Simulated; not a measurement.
# TlNi2S2 (I4/mmm): settings compared

Aim: see how the results for TlNi2S2 move with the level of theory and the settings. Levels: PBE, PBE+D3(BJ). Tasks: single point, relaxation of cell and atoms.

Everything below comes from runs of the program. Logs are shortened: lines on timing, memory, paths and dates and some standing lists are left out, and cuts for length are marked.

**1. The structure**

It takes space group I4/mmm (No. 139, tetragonal). The conventional cell has a = 3.792 Å, b = 3.792 Å, c = 12.770 Å, α = 90.00°, β = 90.00°, γ = 90.00°. Around Tl (site symmetry 4/mmm) lie 8 S at 3.22 Å. Around Ni (site symmetry -4m2) lie 4 S at 2.36 Å and 4 Ni at 2.68 Å. S (site symmetry 4mm) has 4 Ni at 2.36 Å as nearest neighbours.

**2. Single point, PBE, collinear spin, ferromagnetic start**

The input, input.yaml:

```yaml
crystal:
  lattice:
    - [-1.896, 1.896, 6.385]
    - [1.896, -1.896, 6.385]
    - [1.896, 1.896, -6.385]
  atoms:
    - { symbol: Tl, position: [0.0, 0.0, 0.0] }
    - { symbol: Ni, position: [0.25, 0.75, 0.5], spin: 1.0 }
    - { symbol: Ni, position: [0.75, 0.25, 0.5], spin: 1.0 }
    - { symbol: S, position: [0.64, 0.64, 0.0] }
    - { symbol: S, position: [0.36, 0.36, 0.0] }
hamiltonian:
  xc: pbe
  pseudopotentials: { kind: paw }
magnetization:
  spin_polarized: true
kpoints:
  mp_grid: { grid: [10, 10, 10] }
scf:
  occupations: { method: gaussian, width: 0.013 }
output:
  forces: true
  stress: true
  eigenvalues: true
  write_density: true
  write_potential: true
  elf: true
  volumetric_format: npy
```

Potentials or basis: built-in PAW.

Command:

```console
dft run input.yaml --threads 2 --pin off --max-ram 5632MiB --backend cpu --events-out ev --progress --plain --runs-dir out
```

What it wrote:

```text
Warning: RAYON_NUM_THREADS=2 ignored (pool sized by the plan → 2); use --threads N
basis.fft_grid_basis auto: the FFT boxes are laid along the combinations [[1, -1, 0], [0, 1, 0], [1, 0, 1]] of the cell's own vectors, 5.363, 6.925 and 3.792 Å long. The dense box has 36×48×27 points. Along the cell's own vectors, as sized, it would have 48×48×48, 2.37 times as many. Of the 16 symmetry operations that the crystal satisfies within crystal.symmetry.tolerance (time reversal apart; of a slab, those that keep its plane) the dense box along the cell's own vectors carries 16, and the one as laid loses 14 of those. basis.fft_grid_basis: typed keeps the cell's own vectors: state it where this run's energies or levels are differenced outside the engine with another run's, or held beside a run that keeps those vectors. Those combinations have planes normal to reciprocal vector 3, as the cell's own vectors have. Each planar average written beside output.write_density, output.write_potential has a row for each plane of the box: 27. The volumetric files lie along those combinations, not along the cell's own vectors: a cube or XSF file states them, and fields.json those of NumPy files.
Engine: dft, x86_64-unknown-linux-gnu
Pseudopotentials: kind: paw
Pseudopotential: Tl, paw, valence charge 13, recommended cutoff 420 eV (normal), Tl.paw
Pseudopotential: Ni, paw, valence charge 18, recommended cutoff 420 eV (normal), Ni.paw
Pseudopotential: S, paw, valence charge 6, recommended cutoff 420 eV (normal), S.paw
Functional definition: PBE
  parameter kappa = 0.804
  parameter beta = 0.06672455060314922
  exchange = pbe_x(kappa = kappa, mu = beta*pi^2/3)
  correlation = pbe_c(beta = beta)
Crystal: 5 atoms, lattice volume = 91.812 Å³
Basis set: ecut = 420 eV, 1817 PW (Γ), FFT grids on a1−a2, a2, a1+a3, exchange–correlation on 72×96×54 points (8 copies of the dense FFT grid, shifted against one another)
Bands: 38, of which v1, the nominal top of the filled ones, is band 31 counted from 1 (30 counted from 0)
Symmetry: 16 space group operations
Space group: I4/mmm (ITA 139), of the structure as read, at distance tolerance 4.5e-5 Å
Magnetic group: BNS 139.531 (UNI 1191), of the structure as read, at distance tolerance 4.5e-5 Å
k-points: 102 of 1000
Non-local potential: Tl, projectors of the file, l = 0: 2, l = 1: 2, l = 2: 2, l = 3: 1
Non-local potential: Ni, projectors of the file, l = 0: 3, l = 1: 2, l = 2: 3, l = 3: 1
Non-local potential: S, projectors of the file, l = 0: 2, l = 1: 2, l = 2: 2
PAW form: soft (Blöchl's): semilocal exchange-correlation on the pseudo side does not see the compensation charge
PAW one-centre angular grid: Tl, 590 points (default); XC on 64 Gauss nodes
PAW one-centre angular grid: Ni, 590 points (default); XC on 64 Gauss nodes
PAW one-centre angular grid: S, 110 points (default); XC on 64 Gauss nodes
Initial density: superposition of atomic densities (chi_scale 0.1, normalization cell, long waves kept (reshape's long-wave potential 0.17 eV rms))
[... 22 lines left out ...]
SCF iter  15: F=-24928.982169 eV  HF=-24928.982169 eV  |F-HF|=9.39e-9  |Δ(HF+E_count)|=   1.59e-9  Δρ=3.38e-6 (↑5.65e-7 ↓3.38e-6)  dr2=1.03e-8  dr2_m=2.15e-9  M=1.558 μB ∫|m|=1.605 μB  ethr=3.13e-11  ⟨swp⟩=10.7  Hψ=50066  notcnv=0
SCF 1 converged in 15 iterations: F = -24928.982169 eV  dr2 = 1.03e-8
SCF converged after 15 iterations
Magnetization: 1.5583 μB (31.2792 up, 29.7208 down)
Absolute magnetization: 1.6046 μB (∫|ρ↑−ρ↓|, with the PAW one-centre terms)
Spin contamination: 0.0094 ħ² per cell (⟨S²⟩ above its minimum at these occupations)
Per-site moments (μB) at R_I (Å): [(0.010532892046747233, 1.3293679451364284), (0.6122293302145333, 0.9733599925010078), (0.6122293302145332, 0.9733599925010078), (0.1146334375607594, 0.9733599925010078), (0.11463343756075953, 0.973359992501008)]
Free energy (F): -24928.982169 eV
Harris-Foulkes:  -24928.982169 eV  (|F-HF|=9.39e-9)
Internal energy: -24928.981456 eV  (E = F + TS)
E sigma→0 (E₀):  -24928.981812 eV
Entropy (-TS):   -0.000713 eV (-0.143 meV/atom)
Fermi energy:    10.337563 eV
--- Per-component energies (eV) ---
  E_band       = -795.605745
  E_kinetic    = 1107.390647
  E_local      = -11946.376730  (includes V_loc(G=0)·N_el)
  E_nonlocal   = 1658.313058
  E_hartree    = 5132.440159
  E_xc         = -591.890393
  E_vxc        = -531.980653  (∫ρ·V_xc dr)
  E_paw        = -14632.097551  (= ΣΔE_a)
  E_vpaw       = -1347.846314  (= ΣTr[D̂ρ^β])
  E_aug_tail   = 0.001108  (compensation charges beyond the density's cutoff)
  E_ewald      = -5656.761754
  E_smearing   = -0.000713  (= −TS)
  E_closure    = -0.000000  (closes the sum)
  Σ components = -24928.982169   (vs F -24928.982169, Δ=0.00e0)
--- Forces (eV/Å), atoms counted from 1 ---
  atom   1  Tl     0.00000000     0.00000000    -0.00000000
  atom   2  Ni     0.00000000     0.00000000     0.00000000
  atom   3  Ni     0.00000000     0.00000000     0.00000000
  atom   4  S      0.00000000    -0.00000000     1.58498253
  atom   5  S      0.00000000    -0.00000000    -1.58498253
  max |Σ_I F_I| component: 1.99e-17 eV/Å
--- Stress (GPa, compression-positive) ---
       -4.109347      -0.000000       0.000000
       -0.000000      -4.109347       0.000000
        0.000000       0.000000      -3.527247
  P = ⅓ Tr σ = -3.9153 GPa (-39.153 kbar)
--- Band table (eV; the first three rows and the last of 204) ---
  k-point 0 ↑: bands = ["-93.1375", "-93.1296", "-53.5681", "-53.5681", "-53.5305", "-53.5223", "-53.5223", "-53.5212", "-4.0047", "-2.9791", "-0.9421", "-0.8443", "-0.7332", "-0.7332", "-0.6786", "3.0318", "5.6553", "5.9224", "5.9224", "6.4924", "6.7350", "6.7350", "7.2306", "8.5651", "8.5771", "9.1172", "9.2528", "9.2528", "9.5056", "10.3264", "10.3570", "10.3570", "12.3187", "14.8068", "14.8937", "15.2883", "16.1721", "16.1721"]
  k-point 1 ↑: bands = ["-93.1371", "-93.1299", "-53.5686", "-53.5634", "-53.5300", "-53.5271", "-53.5219", "-53.5216", "-3.9021", "-2.9669", "-0.9121", "-0.8254", "-0.7441", "-0.7082", "-0.6971", "3.1885", "5.3194", "5.6580", "5.9245", "6.4669", "6.6823", "6.9388", "7.3176", "8.4889", "8.5535", "8.9371", "9.0290", "9.0386", "9.6183", "10.0979", "10.3751", "10.6560", "12.9134", "14.0398", "15.1771", "15.2652", "16.4738", "16.5348"]
  k-point 2 ↑: bands = ["-93.1361", "-93.1309", "-53.5699", "-53.5509", "-53.5399", "-53.5289", "-53.5228", "-53.5208", "-3.6306", "-2.9222", "-0.8300", "-0.7858", "-0.7733", "-0.7351", "-0.6747", "3.5906", "4.7510", "5.6921", "5.8510", "5.9023", "6.6479", "7.1357", "7.5897", "8.3406", "8.4111", "8.4683", "8.7679", "8.8315", "9.5704", "9.7005", "10.2842", "10.7638", "13.6415", "14.0759", "14.5828", "15.8546", "15.9755", "16.0073"]
  k-point 101 ↓: bands = ["-92.3964", "-92.3882", "-52.8557", "-52.8461", "-52.8234", "-52.8234", "-52.7760", "-52.7760", "-3.6237", "-3.1673", "-0.9391", "-0.8260", "-0.7280", "-0.7280", "-0.6735", "3.4641", "5.1910", "6.3842", "6.3842", "6.6947", "6.6947", "7.5362", "7.8812", "9.0949", "9.2507", "9.6834", "9.7026", "9.7026", "10.0561", "10.3262", "11.2101", "11.2101", "11.6102", "14.8948", "15.0315", "15.0315", "15.1733", "15.7704"]
```

v_z.tsv:

```text
# z_ang	v_es[eV]	v_tot_up[eV]	v_tot_dn[eV]
# format = dft-planar-average/11
# xc	pbe
# density_cutoff_ev	1680
# datasets	Tl=:simpson_from_first_knot:soft	Ni=:simpson_from_first_knot:soft	S=:simpson_from_first_knot:soft
# lattice	-1.896000000	1.896000000	6.385000000
# lattice	1.896000000	-1.896000000	6.385000000
# lattice	1.896000000	1.896000000	-6.385000000
# sites	5
# site	81	0.000000000	0.000000000	0.000000000
# site	28	1.896000000	0.000000000	3.192500000
# site	28	0.000000000	1.896000000	3.192500000
# site	16	0.000000000	0.000000000	8.172800000
# site	16	0.000000000	0.000000000	4.597200000
0.000000	3.007903e0	-8.756961e0	-8.750358e0
0.256487	3.063842e0	-8.646393e0	-8.633541e0
0.512975	3.243819e0	-8.307617e0	-8.278130e0
0.769462	3.582188e0	-7.733377e0	-7.683577e0
1.025950	4.106486e0	-6.949749e0	-6.883756e0
1.282437	4.754595e0	-6.066442e0	-5.990915e0
[... 19 lines left out ...]
6.412186	3.243819e0	-8.307617e0	-8.278130e0
6.668674	3.063842e0	-8.646393e0	-8.633541e0
```

It took 22 s on 2 threads of Intel Xeon 6975P-C (Granite Rapids), shared host; peak memory 0.82 GiB.

What came out:

```yaml
Free_energy: -24928.9822 eV
Pressure: -3.9 GPa
Largest_force: 1.585 eV/Å
Band_gap_on_the_k_mesh: none (metal or under the smearing width)
Net_moment: 1.56 μB per cell
Absolute_moment: 1.60 μB per cell
Site_moments: Tl +0.01; Ni +0.61; S +0.11 μB
```

Forces on the atoms (eV/Å):
```
Tl   0.000  0.000  0.000
Ni   0.000  0.000  0.000
Ni   0.000  0.000  0.000
S    0.000  0.000  1.585
S    0.000  0.000 -1.585
```

Levels at points of the mesh, in eV from the Fermi level:
Spin up:
| k point | band 29 | band 30 | band 31 | band 32 | band 33 | band 34 |
| --- | --- | --- | --- | --- | --- | --- |
| (0.00, 0.00, 0.00) | -0.83 | -0.01 | 0.02 | 0.02 | 1.98 | 4.47 |
| (0.00, 0.00, -0.50) | -1.57 | -1.48 | -0.82 | -0.62 | 1.51 | 2.46 |
| (0.00, -0.50, 0.00) | -0.67 | -0.11 | -0.06 | 0.15 | 1.77 | 4.47 |
| (-0.50, -0.50, -0.50) | -0.83 | -0.51 | 0.42 | 0.42 | 1.20 | 4.37 |
Spin down:
| k point | band 27 | band 28 | band 29 | band 30 | band 31 | band 32 |
| --- | --- | --- | --- | --- | --- | --- |
| (0.00, 0.00, 0.00) | -0.53 | -0.53 | -0.01 | 0.30 | 0.47 | 0.47 |
| (0.00, 0.00, -0.50) | -1.26 | -0.99 | -0.94 | -0.94 | -0.20 | 0.06 |
| (0.00, -0.50, 0.00) | -1.36 | -1.26 | -0.17 | 0.39 | 0.45 | 0.57 |
| (-0.50, -0.50, -0.50) | -0.63 | -0.63 | -0.28 | -0.01 | 0.87 | 0.87 |

Caveat: forces of over 1 eV/Å show positions far from the minimum, so gaps and moduli don't describe the material at rest. With open d or f shells a metallic result of PBE can be an artefact of self-interaction; +U or a hybrid may open a gap.

**3. Single point, PBE, collinear spin, ferromagnetic start**

Changes to input.yaml since step 2:

```diff
@@ -19,3 +19,3 @@
 scf:
-  occupations: { method: gaussian, width: 0.013 }
+  occupations: { method: gaussian, width: 0.014 }
 output:
```

Potentials or basis: built-in PAW.

Command:

```console
dft run input.yaml --threads 2 --pin off --max-ram 5632MiB --backend cpu --events-out ev --progress --plain --runs-dir out
```

Run time: 20 s. Hardware: 2 threads of Intel Xeon 6975P-C (Granite Rapids), shared host; peak memory 0.81 GiB.

Results (log left out):

| Property | Result |
| --- | --- |
| Free energy | -24928.9822 eV |
| Pressure | -3.9 GPa |
| Largest force | 1.584 eV/Å |
| Band gap on the k mesh | none (metal or under the smearing width) |
| Net moment | 1.56 μB per cell |
| Absolute moment | 1.60 μB per cell |
| Site moments | Tl +0.01; Ni +0.61; S +0.11 μB |

Forces in eV/Å, atoms in the order of the input:
```
Tl   0.000  0.000  0.000
Ni   0.000  0.000  0.000
Ni   0.000  0.000  0.000
S    0.000  0.000  1.584
S    0.000  0.000 -1.584
```

Stress tensor (GPa, compression positive):
```
-4.11  0.00  0.00
 0.00 -4.11  0.00
 0.00  0.00 -3.53
```

Levels at points of the mesh, in eV from the Fermi level:
Spin up:
| k point | band 27 | band 28 | band 29 | band 30 | band 31 | band 32 | band 33 | band 34 | band 35 | band 36 |
| --- | --- | --- | --- | --- | --- | --- | --- | --- | --- | --- |
| (0.00, 0.00, 0.00) | -1.09 | -1.09 | -0.83 | -0.01 | 0.02 | 0.02 | 1.98 | 4.47 | 4.56 | 4.95 |
| (0.00, 0.00, -0.50) | -1.75 | -1.57 | -1.57 | -1.48 | -0.82 | -0.62 | 1.51 | 2.46 | 2.58 | 4.82 |
| (0.00, -0.50, 0.00) | -1.90 | -1.80 | -0.67 | -0.11 | -0.06 | 0.15 | 1.77 | 4.47 | 4.48 | 5.23 |
| (-0.50, -0.50, -0.50) | -1.20 | -1.20 | -0.83 | -0.51 | 0.42 | 0.42 | 1.20 | 4.37 | 4.63 | 4.63 |
Spin down:
| k point | band 26 | band 27 | band 28 | band 29 | band 30 | band 31 | band 32 | band 33 |
| --- | --- | --- | --- | --- | --- | --- | --- | --- |
| (0.00, 0.00, 0.00) | -0.65 | -0.53 | -0.53 | -0.01 | 0.30 | 0.47 | 0.47 | 2.10 |
| (0.00, 0.00, -0.50) | -1.49 | -1.26 | -0.99 | -0.94 | -0.94 | -0.21 | 0.06 | 1.70 |
| (0.00, -0.50, 0.00) | -1.44 | -1.36 | -1.26 | -0.17 | 0.39 | 0.44 | 0.57 | 1.84 |
| (-0.50, -0.50, -0.50) | -0.65 | -0.64 | -0.64 | -0.28 | -0.01 | 0.87 | 0.87 | 1.27 |

Caveat: forces of over 1 eV/Å show positions far from the minimum, so gaps and moduli don't describe the material at rest.

**4. Relaxation of cell and atoms, PBE+D3(BJ), collinear spin, ferromagnetic start**

Changes to input.yaml since step 3:

```diff
@@ -14,2 +14,3 @@
   pseudopotentials: { kind: paw }
+  dispersion: d3bj
 magnetization:
@@ -19,3 +20,3 @@
 scf:
-  occupations: { method: gaussian, width: 0.014 }
+  occupations: { method: fermi_dirac, width: 0.05 }
 output:
@@ -23,6 +24,5 @@
   stress: true
-  eigenvalues: true
-  write_density: true
-  write_potential: true
-  elf: true
-  volumetric_format: npy
+relax:
+  f_tol: 0.01
+  max_steps: 40
+  cell: { stress_tol: 0.05 }
```

Command:

```console
dft run input.yaml --threads 2 --pin off --max-ram 5632MiB --backend cpu --events-out ev --progress --plain --runs-dir out
```

Wall time 94 s (2 threads of Intel Xeon 6975P-C (Granite Rapids), shared host); peak memory 0.83 GiB.

It converged, with:

| Property | Result |
| --- | --- |
| Free energy | -24931.1887 eV |
| Relaxed volume | 17.67 Å³/atom |
| Relaxed cell | a = 6.796 Å, b = 6.796 Å, c = 6.796 Å, α = 147.90°, β = 147.90°, γ = 46.04° |
| Space group after relaxing (to 0.05 Å) | I4/mmm (No. 139) |
| Energy gained by relaxing | 79.2 meV/atom |
| Ionic steps | 8 |
| Pressure after relaxing | 0.0 GPa |
| Net moment | 0.00 μB per cell |
| Absolute moment | 0.00 μB per cell |

Step by step:
| step | energy change (eV) | largest force (eV/Å) | volume (Å³) |
| --- | --- | --- | --- |
| 1 | 0.0000 | 1.5535 | 91.81 |
| 2 | -0.2460 | 1.1063 | 90.88 |
| 3 | -0.2546 | 1.2361 | 86.20 |
| 4 | -0.3938 | 0.0978 | 87.83 |
| 5 | -0.3964 | 0.0099 | 88.42 |
| 6 | -0.3968 | 0.0139 | 88.46 |
| 7 | -0.3970 | 0.0001 | 88.35 |
| 8 | -0.3961 | 0.0001 | 88.35 |

Final structure:
```cif
data_structure
_symmetry_space_group_name_H-M 'P 1'
_symmetry_Int_Tables_number 1
_cell_length_a 6.7960
_cell_length_b 6.7960
_cell_length_c 6.7960
_cell_angle_alpha 147.897
_cell_angle_beta 147.897
_cell_angle_gamma 46.038
_cell_volume 88.35
loop_
_atom_site_label
_atom_site_type_symbol
_atom_site_fract_x
_atom_site_fract_y
_atom_site_fract_z
_atom_site_occupancy
Tl1 Tl 0.00000 0.00000 0.00000 1
Ni1 Ni 0.25000 0.75000 0.50000 1
Ni2 Ni 0.75000 0.25000 0.50000 1
S1 S 0.65322 0.65322 0.00000 1
S2 S 0.34678 0.34678 0.00000 1
```

Caveat: the plane-wave basis is chosen anew once the cell has moved, so the energies of steps on either side of that aren't comparable; the starting moments weren't kept.

**5. The runs side by side**

```tsv
task	level	cell	smearing	gap on the mesh (eV)	pressure (GPa)	moment (μB)	largest force (eV/Å)
single point	PBE	as given	gaussian 0.013 eV	none	-3.9	1.56	1.58
single point	PBE	as given	gaussian 0.014 eV	none	-3.9	1.56	1.58
relaxation of cell and atoms	PBE+D3(BJ)	relaxed	fermi-dirac 0.05 eV	-	0.0	0.00	-
```

Alike in all rows: potentials or basis built-in PAW; spin collinear, ferromagnetic start; k mesh 10 × 10 × 10; cutoff (eV) 420.

Caveats: forces of over 1 eV/Å show positions far from the minimum, so gaps and moduli don't describe the material at rest (some runs); the plane-wave basis is chosen anew once the cell has moved, so the energies of steps on either side of that aren't comparable (some runs); the starting moments weren't kept (some runs).

Total energies depend on the potentials used, so only differences within one code and one set of settings carry meaning.
